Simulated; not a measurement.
**YHg: how the free axis answers a strain**

YHg, Pm-3m, a = 3.666 Å. The structure is a COD entry; whether it is the stable form wasn't checked. The program: PBEsol, PAW, 420 eV, Γ-centred 14×14×14 mesh on 2 atoms, Gaussian smearing 0.10 eV; no spin polarisation. Series: biaxial strain in the a-b plane, c and atoms relaxed; x is the strain in per cent. y is the change of c in per cent of 3.666 Å.

```
x (%) y (%)
 -6.0      ?
 -4.0   5.77
 -2.0   2.67
  0.0   0.00
  2.0  -2.32
  4.0  -4.83
  6.0  -6.88
```

**Question.** Fit y = c1 x + c2 x² to the other rows, say what c1 measures, and predict the missing y.

**Answer.** Least squares on the rows shown. y = −1.313 x + 0.02851 x². With no stress along c, c1 = −2C12/C11 = -1.313. At x = -6.0 the fit asked for gives 8.90 %. The run gave 9.54 %, so the fit is 0.64 % too low, 3.9 % of the span of the series, against an rms of 0.10 % on the fitted rows. The row lies outside the fitted range. With a term in x³ added, a fit to the same known rows predicts 9.24 %, which recovers part of the miss; the known rows don't hold the rest.

Spin–orbit coupling is left out, which can shift energies with elements as heavy as these.

Wall times with 2 atoms in the input, where recorded: PBEsol single point, 4.2 s; PBEsol cell relaxation (6 runs), 45 to 62 s each. They ran on one thread of Arm Neoverse V2. The times give a sense of scale, and aren't a controlled comparison. The hosts were shared with other jobs. The program was a development build.
